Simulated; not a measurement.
# LuHg: strain and displacement

```
CELL_PARAMETERS angstrom
3.60700 0.00000 0.00000
0.00000 3.60700 0.00000
0.00000 0.00000 3.60700
ATOMIC_POSITIONS crystal
Lu 0.50000 0.50000 0.50000
Hg 0.00000 0.00000 0.00000
```

Atoms are numbered in the order listed.

The cell is COD entry 1523433, as deposited and not checked against the literature; nothing was relaxed.

Spin–orbit coupling is left out, though it moves levels of the heavy atoms by tenths of an eV or more.

These are results of DFT, PBE, all-electron PAW with datasets made for the crystal, scalar-relativistic, not measurements.

The runs use a Γ-centred 11×11×11 k mesh, Fermi–Dirac smearing of 0.08 eV, cutoff 340 eV (chosen by the program for this cell), no spin polarisation.

The unchanged cell is at 2.95 GPa, so energy changes include a term −P ΔV where the volume moves.

In a metal, stresses and small energies carry noise from the k mesh.

x, y and z are the Cartesian axes of the cell as listed; fractional coordinates follow a strain, and an engineering shear is twice the off-diagonal strain component.

(1) One change gave: energy change +1 meV/atom; stress change (xx, yy, zz, yz, xz, xy) 0.30, 0.30, -0.62, 0.00, 0.00, 0.00 GPa, compression positive. Which change was it?
A. x and y strained by -1.5 %, z held
B. z strained by +2 % at fixed volume
C. atom 2 (Hg) moved by (0.1414, 0.1414, 0.0000) Å

Answers

(1) B. For x and y strained by -1.5 %, z held: energy change +19 meV/atom; stress change (xx, yy, zz, yz, xz, xy) 2.90, 2.90, 2.42, 0.00, 0.00, 0.00 GPa, compression positive. For atom 2 (Hg) moved by (0.1414, 0.1414, 0.0000) Å: energy change +28 meV/atom; stress change (xx, yy, zz, yz, xz, xy) 0.73, 0.73, 1.05, 0.00, 0.00, 0.86 GPa, compression positive; change of the force on Hg2 (-0.407, -0.407, 0.000) eV/Å.

Cost: 4 timed runs behind this (inputs of 2 atoms) took 16 s to 1.9 min of wall time each, on one thread (processor not recorded). The program was a development build.
